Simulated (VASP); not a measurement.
# YAs: single point with PBE

The system is YAs.

```
CELL_PARAMETERS angstrom
0.00000 2.90500 2.90500
2.90500 0.00000 2.90500
2.90500 2.90500 0.00000
ATOMIC_POSITIONS crystal
Y 0.49868 0.51797 0.47137
As 0.99847 0.01808 0.97143
```

The cell isn't the ideal one: atoms shaken by about 0.15 Å, then relaxed in the fixed cell, LAPW in place of PAW files.

```
Program                : VASP 6.6.1
Task                   : single point
Functional             : PBE
Potentials or basis    : VASP PAW PBE potentials, release 64 (Y_sv, As)
Cutoff                 : 520 eV
k mesh                 : 7 × 7 × 7
Occupations            : fermi-dirac, width 0.05 eV
Spin                   : no spin polarisation
Dipole correction      : no
Further INCAR settings : ALGO = Fast; EDIFF = 1e-06; NBANDS = 15
```

```
Pressure               : 0.7 GPa
Largest force          : 0.004 eV/Å
Band gap on the k mesh : none (metal or under the smearing width)
```

Forces on the atoms (eV/Å):
```
Y    0.002 -0.002 -0.001
As  -0.002  0.002  0.001
```

Levels at points of the mesh, in eV from the Fermi level:
```csv
k point,band 4,band 5,band 6,band 7,band 8,band 9,band 10,band 11,band 12,band 13
"(0.00, 0.00, 0.00)",-22.21,-10.79,0.65,0.65,0.65,1.56,1.56,1.56,2.30,2.30
```

Run time: 2.3 min on 1 thread of AMD EPYC 7R13 Processor (Zen 3), on a shared host, peak memory 0.23 GiB.
